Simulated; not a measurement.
Take a crystal in which Ta has been replaced by Ir on all its sites, with the cell rescaled by a rough guess (in some cases also distorted within its space group) and nothing relaxed:

```cif
data_structure
_symmetry_space_group_name_H-M 'P 1'
_symmetry_Int_Tables_number 1
_cell_length_a 3.2496
_cell_length_b 3.2496
_cell_length_c 6.0575
_cell_angle_alpha 90.000
_cell_angle_beta 90.000
_cell_angle_gamma 120.000
_cell_volume 55.40
loop_
_atom_site_label
_atom_site_type_symbol
_atom_site_fract_x
_atom_site_fract_y
_atom_site_fract_z
_atom_site_occupancy
Ir1 Ir 0.00000 0.00000 0.01060 1
Se1 Se 0.66667 0.33333 0.74391 1
S1 S 0.33333 0.66667 0.24549 1
```

Theory: DFT PBEsol, scalar-relativistic, plane waves, PAW.

Cutoff 420 eV; k points 15×15×8 on the computed 3-atom cell (Γ-centred); Gaussian smearing, width 0.10 eV; no spin polarisation.

**Question.** Will this cell want to expand or contract, and how hard?

**Answer.** The pressure is 6.6 GPa (positive in compression), so the cell would expand.

**Question.** Is it a metal on this mesh?

**Answer.** Yes, a band crosses the Fermi level.

**Question.** What is its energy against the elements in their standard states?

**Answer.** -0.053 eV/atom at this unrelaxed geometry, with the elements in the same functional.

Spin-orbit coupling is left out, which matters for the bands of heavy elements. The cell holds layers, and where no dispersion correction was added their binding is poorly described. Spin polarisation was left out, and a magnetic state may lie lower.

Timing: 4 timed runs behind this needed 2.6 to 36 s of wall time each, on 1 to 8 threads (processor not recorded). For example: PBEsol single point, 36 s on one thread. Launch command of the longest: `dft run input.yaml --threads 1 --pin off --max-ram 1331MiB --backend cpu --events-out ev --progress --plain --runs-dir out`. The program was a development build.
